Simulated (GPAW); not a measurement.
# HgTe (Coloradoite) (F-43m) in GPAW: further runs, part 2 of 2

GPAW 26.7.0. The steps go on from the part before.

**4. Equation of state, RPBE+D4**

Contents of run.py:

```python
from ase.calculators.mixing import SumCalculator
from ase.eos import EquationOfState
from ase.io import Trajectory, read
from ase.units import GPa
from dftd4.ase import DFTD4
from gpaw import GPAW, PW

atoms = read('HgTe.xyz')

traj = Trajectory('eos.traj', 'w')
volumes, energies = [], []
for x in [0.94, 0.96, 0.98, 1.0, 1.02, 1.04, 1.06]:
    a = atoms.copy()
    a.set_cell(atoms.cell * x**(1 / 3), scale_atoms=True)
    calc = GPAW(mode=PW(600),
                xc='RPBE',
                kpts={'size': (6, 6, 6), 'gamma': True},
                occupations={'name': 'fermi-dirac', 'width': 0.05},
                nbands=18,
                convergence={'density': 1e-05, 'energy': 1e-05},
                maxiter=150,
                txt=f'eos-{x:.2f}.txt')
    a.calc = SumCalculator([calc, DFTD4(method='rpbe')])
    energies.append(a.get_potential_energy())
    volumes.append(a.get_volume())
    p = -a.get_stress()[:3].mean() / GPa
    calc.write(f'eos-{x:.2f}.gpw')
    traj.write(a)
    print(f'{x:.2f} {volumes[-1]:10.4f} A^3 {energies[-1]:14.6f} eV {p:9.3f} GPa', flush=True)

v0, e0, B = EquationOfState(volumes, energies, eos='birchmurnaghan').fit()
print(f'V0 = {v0:.4f} A^3, E0 = {e0:.6f} eV, B0 = {B / GPa:.2f} GPa')
```

Contents of HgTe.xyz:

```xyz
2
Lattice="0.0000000000 3.2145000000 3.2145000000 3.2145000000 0.0000000000 3.2145000000 3.2145000000 3.2145000000 0.0000000000" Properties=species:S:1:pos:R:3 pbc="T T T"
Hg     0.0000000000      0.0000000000      0.0000000000
Te     4.8217500000      4.8217500000      4.8217500000
```

Potentials or basis: the program's PAW data sets (release 1.2.1) made for this functional, pw.

Run with:

```console
OMP_NUM_THREADS=1 python run.py
```

The program printed:

```text
__  _  _
 | _ |_)|_||  |
 |__||  | ||/\| - 26.7.0

Input parameters:
  mode=PW(ecut=600.0),
  convergence={'density': 1e-05, 'energy': 1e-05},
  kpts=MonkhorstPack(size=(6, 6, 6), gamma=True),
  maxiter=150,
  nbands=18,
  occupations=Occupations(name='fermi-dirac', width=0.05),
  xc=XC(name='RPBE')

Diagonalizing LCAO Hamiltonian
Converting LCAO to pw mode

                      Te

       Hg

Atoms  # Å, Bohr magnetons
|   | symbol |        x |        y |        z |    initial magnetic moments |
|---|--------|----------|----------|----------|-----------------------------|
| 0 |     Hg | 0.000000 | 0.000000 | 0.000000 | ( 0.0000,  0.0000,  0.0000) |
| 1 |     Te | 4.756583 | 4.756583 | 4.756583 | ( 0.0000,  0.0000,  0.0000) |

Unit cell  # Å
| periodic |        x |        y |        z |  lengths |    angles |
|----------|----------|----------|----------|----------|-----------|
|      yes | 0.000000 | 3.171055 | 3.171055 | 4.484550 | 60.000000 |
|      yes | 3.171055 | 0.000000 | 3.171055 | 4.484550 | 60.000000 |
|      yes | 3.171055 | 3.171055 | 0.000000 | 4.484550 | 60.000000 |

Number of symmetries: 24
Symmetry operations  # r_c * U_cc + t_c -> r_c
|    | kind |            matrix            |
|----|------|------------------------------|
|  0 |  E   |  1, 0, 0,  0, 1, 0,  0, 0, 1 |
|  1 |  σ   |  1, 0, 0,  0, 0, 1,  0, 1, 0 |
|  2 |  σ   |  1, 0,-1,  0, 1,-1,  0, 0,-1 |
|  3 |  C3  |  1, 0,-1,  0, 0,-1,  0, 1,-1 |
|  4 |  C3  |  1,-1, 0,  0,-1, 1,  0,-1, 0 |
|  5 |  σ   |  1,-1, 0,  0,-1, 0,  0,-1, 1 |
|  6 |  σ   |  0, 1, 0,  1, 0, 0,  0, 0, 1 |
|  7 |  C3  |  0, 1, 0,  0, 0, 1,  1, 0, 0 |
|  8 |  C2  |  0, 1,-1,  1, 0,-1,  0, 0,-1 |
|  9 |  S4  |  0, 1,-1,  0, 0,-1,  1, 0,-1 |
| 10 |  C3  |  0, 0, 1,  1, 0, 0,  0, 1, 0 |
| 11 |  σ   |  0, 0, 1,  0, 1, 0,  1, 0, 0 |
| 12 |  S4  |  0, 0,-1,  1, 0,-1,  0, 1,-1 |
| 13 |  C3  |  0, 0,-1,  0, 1,-1,  1, 0,-1 |
| 14 |  S4  |  0,-1, 1,  1,-1, 0,  0,-1, 0 |
| 15 |  C2  |  0,-1, 1,  0,-1, 0,  1,-1, 0 |
| 16 |  C3  |  0,-1, 0,  1,-1, 0,  0,-1, 1 |
| 17 |  S4  |  0,-1, 0,  0,-1, 1,  1,-1, 0 |
| 18 |  S4  | -1, 1, 0, -1, 0, 1, -1, 0, 0 |
| 19 |  C3  | -1, 1, 0, -1, 0, 0, -1, 0, 1 |
| 20 |  C3  | -1, 0, 1, -1, 1, 0, -1, 0, 0 |
| 21 |  S4  | -1, 0, 1, -1, 0, 0, -1, 1, 0 |
| 22 |  σ   | -1, 0, 0, -1, 1, 0, -1, 0, 1 |
| 23 |  C2  | -1, 0, 0, -1, 0, 1, -1, 1, 0 |

BZ-sampling:
  Number of BZ points: 216
  Number of IBZ points: 16

  Monkhorst-Pack size: [6, 6, 6]
  Monkhorst-Pack shift: [0.08333333333333333, 0.08333333333333333, 0.08333333333333333]

K-points  # in reciprocal-cell coordinates
|     |                                coordinates |     weight |
|-----|--------------------------------------------|------------|
|   0 | (  0.00000000,   0.00000000,   0.00000000) | 0.00462963 |
|   1 | (  0.16666667,   0.16666667,   0.00000000) | 0.02777778 |
|   2 | (  0.16666667,   0.16666667,   0.16666667) | 0.03703704 |
|   3 | (  0.33333333,   0.16666667,   0.16666667) | 0.05555556 |
|   4 | (  0.33333333,   0.33333333,  -0.33333333) | 0.05555556 |
|   5 | (  0.33333333,   0.33333333,   0.00000000) | 0.02777778 |
|   6 | (  0.33333333,   0.33333333,   0.16666667) | 0.11111111 |
|   7 | (  0.33333333,   0.33333333,   0.33333333) | 0.03703704 |
|   8 | (  0.50000000,   0.33333333,  -0.33333333) | 0.11111111 |
|   9 | (  0.50000000,   0.33333333,  -0.16666667) | 0.05555556 |
| ... |                                            |            |
|  15 | (  0.50000000,   0.50000000,   0.50000000) | 0.01851852 |

Plane wave coefficients: 2158
Cutoff: 600.0 eV

Spin-components: 1 (collinear spins)
Bands:           18
Projectors:      11
Spin-degeneracy: 2
Datatype:        complex128

Parallelization:
  kpt:    1
  domain: 1
  band:   1

Density:
  Valence electrons: 24.0
  Components: 1
  Grid points: [27 27 27]
  Charge: 0.0  # |e|

Potential:
  Grid points: [27 27 27]

species:
  Hg:
    name:    Mercury
    Z:       80.0
    valence: 18
    core:    62
    charge:  0.0  # [|e|]
    compensation charges:
      type: gauss
      rc: 0.41  # [Å]
      lmax: 2
    cutoffs:
      filter: 2.17  # [Å]
      core: 2.06  # [Å]
    projectors
    | kind |    occ | energy [eV] | rcut [Å] |
    |------|--------|-------------|----------|
    |   6s |  2.000 |      -6.675 |    1.307 |
    |   5p |  6.000 |     -66.504 |    1.291 |
    |   6p |  0.000 |      -1.053 |    1.291 |
    |   5d | 10.000 |      -9.841 |    1.302 |
    |    s |        |      20.536 |    1.307 |
    |    d |        |      17.370 |    1.302 |

    Using partial waves for Hg as LCAO basis

  Te:
    name:    Tellurium
    Z:       52.0
    valence: 6
    core:    46
    charge:  0.0  # [|e|]
    compensation charges:
      type: gauss
      rc: 0.36  # [Å]
      lmax: 2
    cutoffs:
      filter: 2.09  # [Å]
      core: 3.17  # [Å]
    projectors
    | kind |    occ | energy [eV] | rcut [Å] |
    |------|--------|-------------|----------|
    |   5s |  2.000 |     -15.026 |    1.180 |
    |   5p |  4.000 |      -5.917 |    1.196 |
    |    s |        |      12.185 |    1.180 |
    |    p |        |      21.294 |    1.196 |
    |    d |        |       0.000 |    1.238 |

    Using partial waves for Te as LCAO basis

Reference energy: -717970.637756  # eV

eigensolver:
  PPCG
  Converge bands: occupied
  niter=2

density mixing:
  MSR1-Mixer
  Pratt-step length: 0.05
  Maximum mixing coefficient: 0.75
  Old densities: 10
  SVD Regularization: 0.005
  Good broyden scale: 1.0
  Trust region scale: 1.0
  Backstep threshold: 4.0
  History deletion threshold: 6.0
  Fourier metric: weight=20.0, sigma=0.015

occupation numbers:
  Fermi-Dirac:
    width: 0.0500  # eV

poisson solver:
  ecut: 4800.0  # eV

xc functional:
  name: RPBE with 2 nearest neighbor stencil

convergence criteria:
- Maximum integral of absolute [dens]ity change: 1e-05 electrons / valence electron
- Maximum [total energy] change in last 3 cyles: 1e-05 eV / valence electron
- Maximum integral of absolute [eigenst]ate change: 4e-08 eV^2 / valence electron
maximum number of iterations: 150

SCF iterations
|iter     | |      energy | eigst |  dens |
|---------|-|-------------|-------|-------|
|iter:   1| |   -3.636011 | -0.04 |       |
|iter:   2| |   -3.596605 | -2.02 | -1.42 |
|iter:   3| |   -3.494082 | -1.92 | -1.46 |
|iter:   4| |   -3.509974 | -2.60 | -1.87 |
|iter:   5| |   -3.519019 | -2.85 | -2.19 |
|iter:   6| |   -3.519569 | -4.14 | -3.19 |
|iter:   7| |   -3.519686 | -4.65 | -3.66 |
|iter:   8| |   -3.519688c| -6.17 | -4.14 |
|iter:   9| |   -3.519688c| -6.73 | -4.84 |
|iter:  10| |   -3.519688c| -7.32 | -5.25c|
|iter:  11| |   -3.519688c| -7.84c| -5.80c|

Converged in 11 steps
Energy contributions relative to reference atoms: (reference = -717970.637756)

Energy contributions:
  Kinetic:          38.743756
  Coulomb:         -32.363804
  Zero:             -1.991311
  External:          0.000000
  Xc:               -7.907865
  Entropy:          -0.000927
  Spinorbit:         0.000000
  ----------------------------
  Free energy:      -3.520152
  Extrapolated:     -3.519688

dipole moment: (-17.106015, -17.106015, -17.106015)  # |e|*Ang

Fermi level: 5.358
Eigenvalues  # (at kpt = [0.000, 0.000, 0.000])
| band index |      eig [eV] | occ [0-2] |
|------------|---------------|-----------|
|          0 |       -58.421 |     2.000 |
|        ... |               |           |
|          5 |        -2.494 |     2.000 |
|          6 |        -2.494 |     2.000 |
|          7 |        -1.923 |     2.000 |
|          8 |        -1.923 |     2.000 |
|          9 |         4.975 |     1.999 |
|         10 |         5.323 |     1.341 |
|         11 |         5.323 |     1.341 |
|         12 |         5.323 |     1.341 |
|         13 |         9.518 |     0.000 |
|         14 |         9.518 |     0.000 |
|         15 |         9.518 |     0.000 |
|         16 |        12.113 |     0.000 |
|         17 |        15.131 |     0.000 |

No gap
No difference between direct/indirect transitions

Stress tensor  # eV/Ang^3
|         x |         y |         z |
|-----------|-----------|-----------|
| -0.056028 |  0.000000 |  0.000000 |
|  0.000000 | -0.056028 |  0.000000 |
|  0.000000 |  0.000000 | -0.056028 |

# Writing to eos-0.96.gpw (mode='')
```

What came out:

| Quantity | Value |
| --- | --- |
| Equilibrium volume | 35.05 Å³/atom |
| Bulk modulus | 38 GPa |
| Pressure derivative of the bulk modulus | 5.3 |

Energy against volume, from the lowest point:
```csv
volume (Å³/atom),energy (meV/atom)
31.223,63.40
31.887,41.41
32.551,24.73
33.215,12.76
33.880,4.95
34.544,0.81
35.208,0.00
```

**5. Equation of state, RPBE+D3**

run.py, as its differences from that of step 4:

```diff
@@ -4,6 +4,6 @@
 from ase.units import GPa
-from dftd4.ase import DFTD4
+from dftd3.ase import DFTD3
 from gpaw import GPAW, PW
 
-atoms = read('HgTe.xyz')
+atoms = read('POSCAR')
 
@@ -22,3 +22,3 @@
                 txt=f'eos-{x:.2f}.txt')
-    a.calc = SumCalculator([calc, DFTD4(method='rpbe')])
+    a.calc = SumCalculator([calc, DFTD3(method='rpbe', damping='d3zero')])
     energies.append(a.get_potential_energy())
```

Contents of POSCAR:

```
HgTe
1.0
    0.0000000000      3.2145000000      3.2145000000
    3.2145000000      0.0000000000      3.2145000000
    3.2145000000      3.2145000000      0.0000000000
Hg Te
1 1
Direct
    0.0000000000      0.0000000000      0.0000000000
    0.7500000000      0.7500000000      0.7500000000
```

Run with:

```console
OMP_NUM_THREADS=1 python run.py
```

The run converged. Its results:

```
Equilibrium volume : 36.29 Å³/atom (rough: see the caveat)
Bulk modulus       : 32 GPa (rough)
```

Energy against volume, from the lowest point:
| volume (Å³/atom) | energy (meV/atom) |
| --- | --- |
| 31.223 | 93.51 |
| 31.887 | 66.48 |
| 32.551 | 44.77 |
| 33.215 | 27.77 |
| 33.880 | 14.94 |
| 34.544 | 5.82 |
| 35.208 | 0.00 |

Caveat: the minimum lies near or beyond the end of the volumes run. The run has no spin-orbit coupling, so splittings on Hg, Te are missing.

**6. Against experiment**

Step 4. Against the measured bulk modulus of HgTe, 43 GPa (a printed reference work, monograph), the calculated 38 GPa is off by -11.4 %. The fit is for a static lattice scaled at fixed shape and fixed fractional positions.
